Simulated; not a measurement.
Runs of the program on TaCuN2. The structure is trigonal, space group R-3m (No. 166). Conventional cell: a = 3.136 Å, b = 3.136 Å, c = 17.438 Å, α = 90.00°, β = 90.00°, γ = 120.00°. Around Ta (site symmetry -3m) lie 6 N at 1.99 Å. Cu (site symmetry -3m) is surrounded by 2 N at 2.08 Å. N (site symmetry 3m) has 3 Ta at 1.99 Å and 1 Cu at 2.08 Å as nearest neighbours.

| task | level | potentials or basis | U | k mesh | cutoff (eV) | basis error allowed | gap on the mesh (eV) | pressure (GPa) | largest force (eV/Å) |
| --- | --- | --- | --- | --- | --- | --- | --- | --- | --- |
| density of states | PBEsol | all-electron LAPW, scalar-relativistic | - | 10 × 10 × 10 | 414 | 0.002 eV/atom | 0.94 | 17.3 | 6.38 |
| density of states | PBEsol+U | all-electron LAPW, scalar-relativistic | Cu d U = 4 eV, Ta d U = 4 eV | 10 × 10 × 10 | 414 | 0.002 eV/atom | (c) | 21.3 | 6.22 |
| band structure | PBEsol | all-electron PAW datasets made for the crystal | - | 10 × 10 × 10 | 520 | - | 0.94 | 17.3 | 6.38 |
| band structure | PBEsol | all-electron LAPW, inner shells corrected to Dirac's equation | - | 10 × 10 × 10 | 414 | 0.002 eV/atom | 0.93 | 17.4 | 6.39 |
| band structure | PBEsol | all-electron LAPW, scalar-relativistic | - | 8 × 8 × 8 | 414 | 0.002 eV/atom | (b) | 17.3 | 6.38 |
| single point | PBEsol | all-electron LAPW, scalar-relativistic | - | 10 × 10 × 10 | 449 | 0.001 eV/atom | 0.94 | 17.3 | 6.38 |
| band structure | PBEsol | all-electron LAPW, non-relativistic | - | 10 × 10 × 10 | 411 | 0.002 eV/atom | 0.67 | (a) | 6.91 |

Alike in all rows: no spin polarisation; cell as given; smearing fermi-dirac 0.05 eV.

Task: Fill in the values left out.

Result: (a) 26.3; (b) 0.89; (c) 1.20.

Caveats: spin-orbit coupling is left out, which moves the levels of the heavy elements; forces of over 1 eV/Å show positions far from the minimum, so gaps and moduli don't describe the material at rest; U is the effective U less J, on atomic orbitals that reach past the spheres (some runs); so large a pressure means that the cell lies far from this level's equilibrium, or that cutoff or potentials fall short (some runs); relativity is left out, which matters for the heavier elements (some runs).

A k mesh can miss the band edges, and the runs leave out spin-orbit coupling on Ta.

Not every run made on this cell is shown here.

Time and hardware: 7 timed runs behind this (inputs of 4 atoms) took 46 s to 2.2 min of wall time each (median 1.9 min), on 2 threads of various Arm Neoverse and Intel Xeon processors. Among them: PBEsol single point, 70 s; PBEsol band structure (4 runs), 46 s to 2.2 min each. Launch command: `dft run input.yaml --threads 2 --pin off --max-ram 8192MiB --backend cpu --events-out ev --progress --plain --runs-dir out`. This isn't a like-for-like benchmark. The hosts were shared with other jobs. The program was a development build.
